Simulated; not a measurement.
## Al$_{3}$Ni$_{2}$ (P-3m1), an elastic constant from a strain scan

Computed with DFT PBEsol, scalar-relativistic, plane waves, PAW. Settings: plane waves to 420 eV, k-mesh 12×12×10 (Γ-centred), Gaussian smearing 0.15 eV. No spin polarisation. A magnetic state may lie lower. Energies are free energies at this smearing, counted from the undisturbed cell; pressure is positive in compression.

The starting cell (relaxed at this level):

```
Al Ni
1.0
     4.00314    0.00000    0.00000
    -2.00157    3.46682    0.00000
     0.00000    0.00000    4.85946
Al Ni
3 2
Direct
  0.00000 0.00000 0.00000
  0.33333 0.66667 0.64778
  0.66667 0.33333 0.35222
  0.33333 0.66667 0.14557
  0.66667 0.33333 0.85443
```

The cell is strained by ε times the Voigt pattern (0, 1, 0, 0, 0, 0) (xx, yy, zz, yz, xz, xy; engineering shear) with fractional coordinates fixed. The cell holds 5 atoms in V0 = 67.44 Å³. The stress column is τ = (1/V0) dE/dε, got from the stress tensor σ (compression positive) at each point as −det(1 + εP) σ : P(1 + εP)⁻¹, with P the pattern as a tensor.

| ε | ΔE (meV/atom) | τ (GPa) |
| --- | --- | --- |
| -0.0400 | 20.180 | -12.607 |
| -0.0300 | 11.064 | -9.096 |
| -0.0200 | 4.797 | -5.835 |
| 0.0000 | 0.000 | -0.014 |
| 0.0100 | 1.092 | 2.574 |
| 0.0200 | 4.279 | 4.965 |
| 0.0300 | 9.402 | 7.172 |
| 0.0400 | ? | ? |

Question: Which combination of elastic constants does this scan measure, and how large is it?

Answer: For small ε, τ = τ0 + Kε with K = pᵀCp, which for this pattern is C22 in the Cartesian frame shown. The parabola through τ at ε = -0.0200, 0 and 0.0100 has slope K = 270 GPa at zero. The energies per cell, E = NΔE, of the same two points give K = 2[E(ε₊)/ε₊ − E(ε₋)/ε₋]/[(ε₊ − ε₋)V0] = 276 GPa, in agreement. These are clamped-ion values.

Question: Predict the withheld row at ε = 0.0400 from the harmonic law, and compare.

Answer: ΔE = V0(τ0 ε + Kε²/2)/N = 18.106 meV/atom and τ = 10.77 GPa. The calculation gives 16.307 meV/atom and 9.20 GPa: the energy lies 10 % below the harmonic value, as bonds soften when stretched.

Forces appear on the atoms along this scan, and letting them relax would lower the energy and soften the response. In a metal these slopes depend on the k mesh and the smearing.

Run times: 8 of the runs behind this (PBEsol single point; inputs of 5 atoms) needed 22 to 43 s of wall time each (median 37 s), on one thread of Arm Neoverse V2. Launch command: `dft run input.yaml --threads 1 --pin off --max-ram 2560MiB --backend cpu --events-out ev --progress --plain --runs-dir out`. The hosts were shared with other jobs. The program was a development build.
